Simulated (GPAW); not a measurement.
Wanted: an ASE script for a GPAW 26.7.0 run.

```
Task                : band structure
Functional          : PBEsol
Potentials or basis : PAW data sets generated in the run's folder for this functional
Cutoff              : 800 eV
Basis               : pw
k mesh              : 10 × 10 × 10
Occupations         : fermi-dirac, width 0.05 eV
Spin                : no spin polarisation
Maxiter             : 150
Band path           : GXWKGLUWLK,UX
Band points         : 60
```

Crystal: TaC.

```
CELL_PARAMETERS angstrom
0.00000 2.22300 2.22300
2.22300 0.00000 2.22300
2.22300 2.22300 0.00000
ATOMIC_POSITIONS crystal
Ta 0.00000 0.00000 0.00000
C 0.50000 0.50000 0.50000
```

The input as run:

run.py

```python
from ase import Atoms
from ase.dft.bandgap import bandgap
from ase.io import write
from ase.units import GPa
from gpaw import GPAW, PW, setup_paths

setup_paths.insert(0, '.')

atoms = Atoms(['Ta', 'C'],
              cell=[[0.0, 2.223, 2.223],
                    [2.223, 0.0, 2.223],
                    [2.223, 2.223, 0.0]],
              scaled_positions=[[0.0, 0.0, 0.0],
                                [0.5, 0.5, 0.5]],
              pbc=True)

calc = GPAW(mode=PW(800),
            xc='PBEsol',
            kpts={'size': (10, 10, 10), 'gamma': True},
            occupations={'name': 'fermi-dirac', 'width': 0.05},
            nbands=19,
            convergence={'density': 1e-05, 'energy': 1e-05},
            maxiter=150,
            txt='gpaw.txt')
atoms.calc = calc
energy = atoms.get_potential_energy()
forces = atoms.get_forces()
stress = atoms.get_stress()
calc.write('gs.gpw')
write('result.traj', atoms)
print(f'Energy: {energy:.6f} eV')
print('Forces (eV/A):')
print(forces.round(4))
print('Stress (GPa):', (stress / GPa).round(3))
print('Fermi level:', round(calc.get_fermi_level(), 4), 'eV')
print(f'Gap: {bandgap(calc)[0]:.4f} eV, direct: {bandgap(calc, direct=True)[0]:.4f} eV')

path = atoms.cell.bandpath('GXWKGLUWLK,UX', npoints=60, eps=1e-4)
bs_calc = calc.fixed_density(kpts=path, symmetry='off', nbands=28,
                             convergence={'bands': 'CBM+6.0', 'eigenstates': 1e-6}, txt='bands.txt')
bs = bs_calc.band_structure()
bs.write('bs.json')
print(f'Gap on the path: {bandgap(bs_calc)[0]:.4f} eV')
```

Potentials or basis: PAW data sets generated in the run's folder for this functional, pw.

Run with:

```console
$ gpaw-setup -f PBEsol C Ta
$ OMP_NUM_THREADS=1 python run.py
```

Results of the run:

```
Pressure                : -1.1 GPa
Band gap along the path : none (metal or under the smearing width)
```

Caveat: spin-orbit coupling is left out, which moves the levels of the heavy elements.

Wall time 43 s on 1 thread of Arm Neoverse V1, with other jobs on the host, peak memory 0.23 GiB.
